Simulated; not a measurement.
A plane-wave DFT run (scalar-relativistic PAW potentials unless the input names others): input and command.

```yaml
crystal:
  lattice:
    - [1.5389798853, 0.888530451, 4.8208564556]
    - [-1.5389798853, 0.888530451, 4.8208564556]
    - [0.0, -1.7770609021, 4.8208564556]
  atoms:
    - { symbol: Xx, position: [0.2452135242, 0.2452135242, 0.2452135242] }
    - { symbol: Ti, position: [0.7547864758, 0.7547864758, 0.7547864758] }
    - { symbol: C, position: [0.5, 0.5, 0.5] }
basis:
  ecutwfc: 500
kpoints:
  mp_grid: { grid: [18, 18, 18] }
hamiltonian:
  xc: r2scan
scf:
  occupations: { method: gaussian, width: 0.1 }
  max_iter: 60
output:
  forces: true
  eigenvalues: true
  stress: true
```

```bash
dft run input.yaml --threads 1 --pin off --max-ram 2560MiB --backend cpu --events-out ev --progress --plain --runs-dir out
```

Task: What will the program do with this input?

Result: The program refuses it, because of an unknown element (crystal.atoms[0].symbol: "Ti" → "Xx"). With the sound run's settings it is accepted.

Abridged log:
```
Error: YAML parse error: error: line 7 column 17: `Xx` is not an element symbol (H … Og, case-exact)
 --> <input>:7:17
  |
5 |     - [0.0, -1.7770609021, 4.8208564556]
6 |   atoms:
7 |     - { symbol: Xx, position: [0.2452135242, 0.2452135242, 0.2452135242] }
  |                 ^ `Xx` is not an element symbol (H … Og, case-exact)
8 |     - { symbol: Ti, position: [0.7547864758, 0.7547864758, 0.7547864758] }
9 |     - { symbol: C, position: [0.5, 0.5, 0.5] }
  |
```